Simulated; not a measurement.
**Property card for SrMg2Sb2**

These are results of DFT PBE, scalar-relativistic, plane waves, PAW, not measurements.

Settings: cutoff 420 eV, Γ-centred mesh 9×9×4 on the computed 5-atom cell, Gaussian smearing of 0.02 eV; no spin polarisation.

The structure is relaxed at this level of theory with its symmetry kept. Whether it is the stable form of this composition wasn't checked.

```xyz
5
Lattice="4.7468 0.0000 0.0000 -2.3734 4.1108 0.0000 0.0000 0.0000 7.8787" Properties=species:S:1:pos:R:3 pbc="T T T"
Sr    0.0000    0.0000    0.0000
Mg    0.0000    2.7406    4.9440
Mg    2.3734    1.3703    2.9347
Sb    0.0000    2.7406    2.0190
Sb    2.3734    1.3703    5.8596
```

```
Space group                                                                                                                                 : P-3m1 (No. 164)
Volume per atom                                                                                                                             : 30.75 Å³
Formation energy from the elements' standard states (uncorrected)                                                                           : -0.767 eV/atom
Kohn–Sham band gap                                                                                                                          : 1.00 eV, indirect from Γ to M
Löwdin character of the top 1 eV of the valence band                                                                                        : Sb 5p 92 %, unprojected 6 %
Electron masses at the edge by Cartesian direction of the standard setting (m_e; degenerate bands sorted by energy; no spin-orbit coupling) : x: 0.12; y: 0.88; z: 1.1
Hole masses at the edge by Cartesian direction of the standard setting (m_e; degenerate bands sorted by energy; no spin-orbit coupling)     : x: 1.3, 0.41, 0.10; y: 0.71, 0.59, 0.099; z: 0.59, 0.68, 0.096
Bulk modulus                                                                                                                                : 38 GPa
Its pressure derivative                                                                                                                     : 4.2
Electronic dielectric constant xx, yy, zz of the standard setting (independent particles)                                                   : 10.9, 10.9, 11.1
Bader charges (e)                                                                                                                           : Sr (1 in the cell) 1.38, Mg (2 in the cell) 1.47, Sb (2 in the cell) -2.16
```

Spin-orbit coupling is left out, which matters for the bands of heavy elements. An odd mesh misses points on the zone edge, so a gap read on it can be too wide.

Run times: 14 of the runs behind this took 2.9 s to 5 min of wall time each (median 34 s), on one thread of Intel Xeon Platinum 8175M (Skylake/Cascade Lake), where recorded. Of these: PBE fixed-volume relaxation (7 runs), 34 to 39 s each; PBE cell relaxation, 36 s; PBE single point, 69 s. Each time covers all that its run computed. Some hosts were shared, so the times are rough. The program was a development build.
